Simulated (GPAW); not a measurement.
# PtS (P4_2/mmc) in GPAW: convergence with plane-wave cutoff (eV)

Aim: find how far plane-wave cutoff (eV) must go before the results for PtS settle, at PBE. This setting moves, with any that are tied to it; all else stays.

All numbers are computed with GPAW 26.7.0; they aren't measurements. Logs are shortened: lines on timing, memory, paths and dates and some standing lists are left out, and cuts for length are marked. The log counts tension as positive stress, the text compression.

**1. Starting point**

Symmetry: P4_2/mmc, No. 131, tetragonal system. The conventional cell has a = 3.494 Å, b = 3.494 Å, c = 6.116 Å, α = 90.00°, β = 90.00°, γ = 90.00°. Pt (site symmetry mmm) has 4 S at 2.32 Å as nearest neighbours. S (site symmetry -4m2) has 4 Pt at 2.32 Å as nearest neighbours.

The cell comes from a database or a generator and needn't be the stable form of this composition.

**2. With plane-wave cutoff (eV) 200**

Input file run.py:

```python
from ase.dft.bandgap import bandgap
from ase.io import read, write
from ase.units import GPa
from gpaw import GPAW, PW

atoms = read('POSCAR')

calc = GPAW(mode=PW(200),
            xc='PBE',
            kpts={'size': (5, 5, 3), 'gamma': True},
            occupations={'name': 'fermi-dirac', 'width': 0.05},
            setups={'S': 'v3'},
            nbands=-17,
            convergence={'density': 1e-05, 'energy': 1e-05},
            maxiter=100,
            txt='gpaw.txt')
atoms.calc = calc
energy = atoms.get_potential_energy()
forces = atoms.get_forces()
stress = atoms.get_stress()
calc.write('gs.gpw')
write('result.traj', atoms)
print(f'Energy: {energy:.6f} eV')
print('Forces (eV/A):')
print(forces.round(4))
print('Stress (GPa):', (stress / GPa).round(3))
print('Fermi level:', round(calc.get_fermi_level(), 4), 'eV')
print(f'Gap: {bandgap(calc)[0]:.4f} eV, direct: {bandgap(calc, direct=True)[0]:.4f} eV')
```

Input file POSCAR:

```
PtS
1.0
    3.4944617300      0.0000000000      0.0000000000
    0.0000000000      3.4944617300      0.0000000000
    0.0000000000      0.0000000000      6.1162938900
Pt S
2 2
Direct
    0.0000000000      0.5000000000      0.0000000000
    0.5000000000      0.0000000000      0.5000000000
    0.0000000000      0.0000000000      0.2500000000
    0.0000000000      0.0000000000      0.7500000000
```

Potentials or basis: GPAW PAW data sets (gpaw-data 1.2.1), newer versions, pw.

On the command line:

```
$ OMP_NUM_THREADS=1 python run.py
```

gpaw.txt:

```text
__  _  _
 | _ |_)|_||  |
 |__||  | ||/\| - 26.7.0

Input parameters:
  mode=PW(ecut=200.0),
  convergence={'density': 1e-05, 'energy': 1e-05},
  kpts=MonkhorstPack(size=(5, 5, 3), gamma=True),
  maxiter=100,
  nbands=-17,
  occupations=Occupations(name='fermi-dirac', width=0.05),
  setups={'S': 'v3'},
  xc=XC(name='PBE')

Diagonalizing LCAO Hamiltonian
Converting LCAO to pw mode
   .--------.
  /|        |
 * |        |
 | |        |
 S |        |
 | |        |
 | | Pt     |
 | |        |
 S .--------.
 |Pt       /
 *--------*

Atoms  # Å, Bohr magnetons
|   | symbol |        x |        y |        z |    initial magnetic moments |
|---|--------|----------|----------|----------|-----------------------------|
| 0 |     Pt | 0.000000 | 1.747231 | 0.000000 | ( 0.0000,  0.0000,  0.0000) |
| 1 |     Pt | 1.747231 | 0.000000 | 3.058147 | ( 0.0000,  0.0000,  0.0000) |
| 2 |      S | 0.000000 | 0.000000 | 1.529073 | ( 0.0000,  0.0000,  0.0000) |
| 3 |      S | 0.000000 | 0.000000 | 4.587220 | ( 0.0000,  0.0000,  0.0000) |

Unit cell  # Å
| periodic |        x |        y |        z |  lengths |    angles |
|----------|----------|----------|----------|----------|-----------|
|      yes | 3.494462 | 0.000000 | 0.000000 | 3.494462 | 90.000000 |
|      yes | 0.000000 | 3.494462 | 0.000000 | 3.494462 | 90.000000 |
|      yes | 0.000000 | 0.000000 | 6.116294 | 6.116294 | 90.000000 |

Number of symmetries: 8
Symmetry operations  # r_c * U_cc + t_c -> r_c
|   | kind |            matrix            |
|---|------|------------------------------|
| 0 |  E   |  1, 0, 0,  0, 1, 0,  0, 0, 1 |
| 1 |  σ   |  1, 0, 0,  0, 1, 0,  0, 0,-1 |
| 2 |  σ   |  1, 0, 0,  0,-1, 0,  0, 0, 1 |
| 3 |  C2  |  1, 0, 0,  0,-1, 0,  0, 0,-1 |
| 4 |  σ   | -1, 0, 0,  0, 1, 0,  0, 0, 1 |
| 5 |  C2  | -1, 0, 0,  0, 1, 0,  0, 0,-1 |
| 6 |  C2  | -1, 0, 0,  0,-1, 0,  0, 0, 1 |
| 7 |  i   | -1, 0, 0,  0,-1, 0,  0, 0,-1 |

BZ-sampling:
  Number of BZ points: 75
  Number of IBZ points: 18

  Monkhorst-Pack size: [5, 5, 3]
  Monkhorst-Pack shift: [0, 0, 0]

K-points  # in reciprocal-cell coordinates
|     |                                coordinates |     weight |
|-----|--------------------------------------------|------------|
|   0 | (  0.00000000,   0.00000000,   0.00000000) | 0.01333333 |
|   1 | (  0.00000000,   0.00000000,   0.33333333) | 0.02666667 |
|   2 | (  0.00000000,   0.20000000,   0.00000000) | 0.02666667 |
|   3 | (  0.00000000,   0.20000000,   0.33333333) | 0.05333333 |
|   4 | (  0.00000000,   0.40000000,   0.00000000) | 0.02666667 |
|   5 | (  0.00000000,   0.40000000,   0.33333333) | 0.05333333 |
|   6 | (  0.20000000,   0.00000000,   0.00000000) | 0.02666667 |
|   7 | (  0.20000000,   0.00000000,   0.33333333) | 0.05333333 |
|   8 | (  0.20000000,   0.20000000,   0.00000000) | 0.05333333 |
|   9 | (  0.20000000,   0.20000000,   0.33333333) | 0.10666667 |
| ... |                                            |            |
|  17 | (  0.40000000,   0.40000000,   0.33333333) | 0.10666667 |

Plane wave coefficients: 490
Cutoff: 200.0 eV

Spin-components: 1 (collinear spins)
Bands:           39
Projectors:      22
Spin-degeneracy: 2
Datatype:        complex128

Parallelization:
  kpt:    1
  domain: 1
  band:   1

Density:
  Valence electrons: 44.0
  Components: 1
  Grid points: [12 12 20]
  Charge: 0.0  # |e|

Potential:
  Grid points: [12 12 20]

species:
  Pt:
    name:    Platinum
    Z:       78.0
    valence: 16
    core:    62
    charge:  0.0  # [|e|]
    compensation charges:
      type: gauss
      rc: 0.41  # [Å]
      lmax: 2
    cutoffs:
      filter: 2.26  # [Å]
      core: 2.26  # [Å]
    projectors
    | kind |    occ | energy [eV] | rcut [Å] |
    |------|--------|-------------|----------|
    |   6s |  1.000 |      -5.628 |    1.307 |
    |   5p |  6.000 |     -56.051 |    1.371 |
    |   6p |  0.000 |      -0.845 |    1.371 |
    |   5d |  9.000 |      -6.153 |    1.307 |
    |    s |        |      21.583 |    1.307 |
    |    d |        |      21.058 |    1.307 |

    Using partial waves for Pt as LCAO basis

  S:
    name:    Sulfur
    Z:       16.0
    valence: 6
    core:    10
    charge:  0.0  # [|e|]
    compensation charges:
      type: gauss
      rc: 0.26  # [Å]
      lmax: 2
    cutoffs:
      filter: 2.13  # [Å]
      core: 1.67  # [Å]
    projectors
    | kind |    occ | energy [eV] | rcut [Å] |
    |------|--------|-------------|----------|
    |   3s |  2.000 |     -17.256 |    1.217 |
    |   3p |  4.000 |      -7.009 |    0.953 |
    |    s |        |       9.955 |    1.217 |
    |    p |        |      20.203 |    0.953 |
    |    d |        |       0.000 |    0.847 |

    Using partial waves for S as LCAO basis

Reference energy: -1022467.767864  # eV

eigensolver:
  PPCG
  Converge bands: occupied
  niter=2

density mixing:
  MSR1-Mixer
  Pratt-step length: 0.05
  Maximum mixing coefficient: 0.75
  Old densities: 10
  SVD Regularization: 0.005
  Good broyden scale: 1.0
  Trust region scale: 1.0
  Backstep threshold: 4.0
  History deletion threshold: 6.0
  Fourier metric: weight=20.0, sigma=0.015

occupation numbers:
  Fermi-Dirac:
    width: 0.0500  # eV

poisson solver:
  ecut: 1600.0  # eV

xc functional:
  name: PBE with 2 nearest neighbor stencil

convergence criteria:
- Maximum integral of absolute [dens]ity change: 1e-05 electrons / valence electron
- Maximum [total energy] change in last 3 cyles: 1e-05 eV / valence electron
- Maximum integral of absolute [eigenst]ate change: 4e-08 eV^2 / valence electron
maximum number of iterations: 100

SCF iterations
|iter     | |      energy | eigst |  dens |
|---------|-|-------------|-------|-------|
|iter:   1| |  -21.198353 | +0.30 |       |
|iter:   2| |  -21.281931 | -1.45 | -1.17 |
|iter:   3| |  -23.146920 | -1.06 | -1.18 |
|iter:   4| |  -20.483582 | -1.46 | -1.09 |
|iter:   5| |  -20.505301 | -2.77 | -1.77 |
|iter:   6| |  -20.428058 | -3.23 | -1.91 |
|iter:   7| |  -20.427621 | -4.78 | -2.75 |
|iter:   8| |  -20.427641c| -6.23 | -3.30 |
|iter:   9| |  -20.427643c| -7.29 | -3.94 |
|iter:  10| |  -20.427643c| -7.69c| -4.65 |
|iter:  11| |  -20.427643c| -8.29c| -5.08c|

Converged in 11 steps
Energy contributions relative to reference atoms: (reference = -1022467.767864)

Energy contributions:
  Kinetic:          14.380791
  Coulomb:         -18.462900
  Zero:              1.649170
  External:          0.000000
  Xc:              -17.994698
  Entropy:          -0.000012
  Spinorbit:         0.000000
  ----------------------------
  Free energy:     -20.427649
  Extrapolated:    -20.427643

dipole moment: (-34.921951, -34.921958, -20.982065)  # |e|*Ang

Fermi level: 7.579
Eigenvalues  # (at kpt = [0.000, 0.000, 0.000])
| band index |      eig [eV] | occ [0-2] |
|------------|---------------|-----------|
|          0 |       -45.488 |     2.000 |
|        ... |               |           |
|         14 |         4.598 |     2.000 |
|         15 |         4.598 |     2.000 |
|         16 |         5.247 |     2.000 |
|         17 |         5.247 |     2.000 |
|         18 |         5.280 |     2.000 |
|         19 |         5.479 |     2.000 |
[... 8 lines left out ...]
|         28 |        15.076 |     0.000 |
|         29 |        15.076 |     0.000 |
|        ... |               |           |
|         38 |        25.123 |     0.000 |

Gap: 0.921 eV
Transition (v -> c):
  (s=0, k=16, n=21, [0.40, 0.40, 0.00]) -> (s=0, k=16, n=22, [0.40, 0.40, 0.00])
No difference between direct/indirect transitions

Forces  # eV/Ang
|        x |       y |        z |
|----------|---------|----------|
| -0.00000 | 0.00000 |  0.00000 |  # Pt   0
| -0.00000 | 0.00000 |  0.00000 |  # Pt   1
|  0.00000 | 0.00000 |  0.00005 |  # S    2
|  0.00000 | 0.00000 | -0.00005 |  # S    3

Stress tensor  # eV/Ang^3
|        x |        y |        z |
|----------|----------|----------|
| 0.006809 | 0.000000 | 0.000000 |
| 0.000000 | 0.006810 | 0.000000 |
| 0.000000 | 0.000000 | 0.002164 |

# Writing to gs.gpw (mode='')
```

stdout:

```text
Energy: -20.427643 eV
Forces (eV/A):
[[-0.  0.  0.]
 [-0.  0.  0.]
 [ 0.  0.  0.]
 [ 0.  0. -0.]]
Stress (GPa): [1.091 1.091 0.347 0.    0.    0.   ]
Fermi level: 7.5787 eV
Gap: 0.9211 eV, direct: 0.9211 eV
```

Wall time 10 s (1 thread of Arm Neoverse V1, shared host); peak memory 0.13 GiB.

Results:

```yaml
Free_energy: -20.4276 eV
Pressure: -0.8 GPa
Band_gap_on_the_k_mesh: 0.92 eV, direct
```

**3. With plane-wave cutoff (eV) 250**

Changes to run.py since step 2:

```diff
@@ -7,3 +7,3 @@
 
-calc = GPAW(mode=PW(200),
+calc = GPAW(mode=PW(250),
             xc='PBE',
```

POSCAR is that of step 2.

Potentials or basis: GPAW PAW data sets (gpaw-data 1.2.1), newer versions, pw.

On the command line:

```
$ OMP_NUM_THREADS=1 python run.py
```

It took 14 s on 1 thread of Arm Neoverse V1, shared host; peak memory 0.14 GiB.

Results:

```yaml
Free_energy: -21.2679 eV
Pressure: -3.5 GPa
Band_gap_on_the_k_mesh: 0.90 eV, direct
```

**4. With plane-wave cutoff (eV) 300**

Changes to run.py since step 3:

```diff
@@ -7,3 +7,3 @@
 
-calc = GPAW(mode=PW(250),
+calc = GPAW(mode=PW(300),
             xc='PBE',
```

POSCAR is that of step 3.

On the command line:

```
$ OMP_NUM_THREADS=1 python run.py
```

It took 15 s on 1 thread of Arm Neoverse V1, shared host; peak memory 0.14 GiB.

What came out:

| Item | Value |
| --- | --- |
| Free energy | -22.0043 eV |
| Pressure | -2.5 GPa |
| Band gap on the k mesh | 0.87 eV, direct |

**5. With plane-wave cutoff (eV) 350**

Changes to run.py since step 4:

```diff
@@ -7,3 +7,3 @@
 
-calc = GPAW(mode=PW(300),
+calc = GPAW(mode=PW(350),
             xc='PBE',
```

POSCAR is that of step 4.

On the command line:

```
$ OMP_NUM_THREADS=1 python run.py
```

Wall time 18 s (1 thread of Arm Neoverse V1, shared host); peak memory 0.15 GiB.

Results:

```
Free energy            : -22.4365 eV
Pressure               : -0.1 GPa
Band gap on the k mesh : 0.87 eV, direct
```

**6. With plane-wave cutoff (eV) 400**

Changes to run.py since step 5:

```diff
@@ -7,3 +7,3 @@
 
-calc = GPAW(mode=PW(350),
+calc = GPAW(mode=PW(400),
             xc='PBE',
```

POSCAR is that of step 5.

Potentials or basis: GPAW PAW data sets (gpaw-data 1.2.1), newer versions, pw.

On the command line:

```
$ OMP_NUM_THREADS=1 python run.py
```

Wall time 27 s (1 thread of Arm Neoverse V1, shared host); peak memory 0.16 GiB.

What came out:

* Free energy: -22.6139 eV
* Pressure: 1.7 GPa
* Band gap on the k mesh: 0.86 eV, direct

**7. With plane-wave cutoff (eV) 500**

Changes to run.py since step 6:

```diff
@@ -7,3 +7,3 @@
 
-calc = GPAW(mode=PW(400),
+calc = GPAW(mode=PW(500),
             xc='PBE',
```

POSCAR is that of step 6.

On the command line:

```
$ OMP_NUM_THREADS=1 python run.py
```

Run time: 28 s. Hardware: 1 thread of Arm Neoverse V1, shared host; peak memory 0.17 GiB.

The run converged. Its results:

```yaml
Free_energy: -22.6812 eV
Pressure: 2.7 GPa
Band_gap_on_the_k_mesh: 0.86 eV, direct
```

**8. With plane-wave cutoff (eV) 600**

Changes to run.py since step 7:

```diff
@@ -7,3 +7,3 @@
 
-calc = GPAW(mode=PW(500),
+calc = GPAW(mode=PW(600),
             xc='PBE',
```

POSCAR is that of step 7.

On the command line:

```
$ OMP_NUM_THREADS=1 python run.py
```

It took 36 s on 1 thread of Arm Neoverse V1, shared host; peak memory 0.19 GiB.

Results (log left out):

* Free energy: -22.6857 eV
* Pressure: 2.8 GPa
* Band gap on the k mesh: 0.86 eV, direct

**9. With plane-wave cutoff (eV) 800**

Changes to run.py since step 8:

```diff
@@ -7,3 +7,3 @@
 
-calc = GPAW(mode=PW(600),
+calc = GPAW(mode=PW(800),
             xc='PBE',
```

POSCAR is that of step 8.

Potentials or basis: GPAW PAW data sets (gpaw-data 1.2.1), newer versions, pw.

On the command line:

```
$ OMP_NUM_THREADS=1 python run.py
```

It took 60 s on 1 thread of Arm Neoverse V1, shared host; peak memory 0.23 GiB.

Results (log left out):

| Property | Result |
| --- | --- |
| Free energy | -22.6871 eV |
| Pressure | 2.8 GPa |
| Band gap on the k mesh | 0.86 eV, direct |

**10. With plane-wave cutoff (eV) 1000**

Changes to run.py since step 9:

```diff
@@ -7,3 +7,3 @@
 
-calc = GPAW(mode=PW(800),
+calc = GPAW(mode=PW(1000),
             xc='PBE',
```

POSCAR is that of step 9.

On the command line:

```
$ OMP_NUM_THREADS=1 python run.py
```

Wall time 80 s (1 thread of Arm Neoverse V1, shared host); peak memory 0.27 GiB.

It converged, with:

```
Free energy            : -22.6873 eV
Pressure               : 2.8 GPa
Band gap on the k mesh : 0.86 eV, direct
```

**11. Result**

| plane-wave cutoff (eV) | energy less the tightest run, at zero smearing (meV/atom) | pressure (GPa) | gap on the mesh (eV) | SCF cycles | CPU time (s) | peak memory (GiB) |
| --- | --- | --- | --- | --- | --- | --- |
| 200 | 564.92 | -0.84 | 0.921 | 11 | 10 | 0.13 |
| 250 | 354.86 | -3.52 | 0.896 | 11 | 14 | 0.14 |
| 300 | 170.76 | -2.55 | 0.869 | 11 | 15 | 0.14 |
| 350 | 62.72 | -0.05 | 0.867 | 11 | 18 | 0.15 |
| 400 | 18.36 | 1.70 | 0.861 | 11 | 27 | 0.16 |
| 500 | 1.53 | 2.70 | 0.860 | 12 | 28 | 0.17 |
| 600 | 0.41 | 2.77 | 0.860 | 12 | 36 | 0.19 |
| 800 | 0.06 | 2.77 | 0.860 | 12 | 60 | 0.23 |
| 1000 | 0.00 | 2.77 | 0.860 | 11 | 80 | 0.27 |

Against the tightest run, the energy stays within 1 meV/atom from 600 on; the pressure stays within 0.1 GPa from 500 on; the gap on the mesh stays within 0.01 eV from 300 on. The tightest run that finished is the yardstick and may itself not be fully converged.

Caveats: spin-orbit coupling is left out, which moves the levels of the heavy elements; an odd mesh through Γ misses points on the zone boundary, where band edges often lie.
